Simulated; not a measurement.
Sr4Al6WO16: a ladder of calculations

Cell of run 1: a computed structure from the Materials Project (it need not be an observed phase).

```cif
data_Sr4Al6WO16
_symmetry_space_group_name_H-M 'I-43m'
_symmetry_Int_Tables_number 217
_cell_length_a 9.5125
_cell_length_b 9.5125
_cell_length_c 9.5125
_cell_angle_alpha 90.000
_cell_angle_beta 90.000
_cell_angle_gamma 90.000
loop_
_atom_site_label
_atom_site_type_symbol
_atom_site_symmetry_multiplicity
_atom_site_Wyckoff_symbol
_atom_site_fract_x
_atom_site_fract_y
_atom_site_fract_z
Sr Sr 8 c 0.7463 0.2537 0.2537
Al Al 12 d 0.5000 0.2500 0.0000
W W 2 a 0.0000 0.0000 0.0000
O12 O 24 g 0.5020 0.8419 0.1581
O23 O 8 c 0.3923 0.3923 0.3923
```

One atom of each set is listed; the run and its k-mesh use a cell of 27 atoms with edges of 8.24, 8.24, 8.24 Å.

All runs are DFT with the program (plane waves and PAW, scalar-relativistic unless spin–orbit coupling is named, Γ-centred meshes, Fermi–Dirac smearing where given) in this cell.

Run 1: PBE, atoms as given; 420 eV, 3×3×3 k-points, smearing 0.02 eV.
Run 2: r2SCAN, atoms as given; 500 eV, 3×3×3 k-points, smearing 0.02 eV.
Run 3: PBE with spin–orbit coupling, atoms as given; 420 eV, 3×3×3 k-points, smearing 0.02 eV.

Q: What does each run give, and what moves the gradients most?

A: 

```json
{"run": "1", "Sr V_zz (η)": "7.65 (0.00)", "Al V_zz (η)": "1.42 (0.00)", "O12 V_zz (η)": "2.53 (0.37)", "O23 V_zz (η)": "0.94 (0.00)"}
{"run": "2", "Sr V_zz (η)": "7.80 (0.00)", "Al V_zz (η)": "1.43 (0.00)", "O12 V_zz (η)": "2.28 (0.54)", "O23 V_zz (η)": "0.89 (0.00)"}
{"run": "3", "Sr V_zz (η)": "7.65 (0.00)", "Al V_zz (η)": "1.42 (0.00)", "O12 V_zz (η)": "2.53 (0.37)", "O23 V_zz (η)": "0.96 (0.00)"}
```

V_zz in 10²¹ V/m²; 4 of the 5 sets of like atoms are followed. Against run 1, the gradient tensors on these sites move by at most 0.27 in run 2 (O12), 0.02 in run 3. Taken one at a time, the functional (r2SCAN with its higher cutoff) moves the tensors on these sites by up to 0.27 (largest principal value of the change, on O12), spin–orbit coupling by 0.02.

With these PAW files V_zz is typically within 2 to 3 % of all-electron values, but misses above 10 % occur on Al. In runs 1, 3 the atoms aren't at the calculated equilibrium (largest force 0.34, 0.29 eV/Å).

Cost: 3 timed runs behind this (inputs of 27 atoms) took 38 s to 8.2 min of wall time each, on one thread of Arm Neoverse V1. Launch command: `dft run input.yaml --threads 1 --pin off --max-ram 2560MiB --backend cpu --events-out ev --progress --plain --runs-dir out`. The hosts were shared, and the program was a development build.
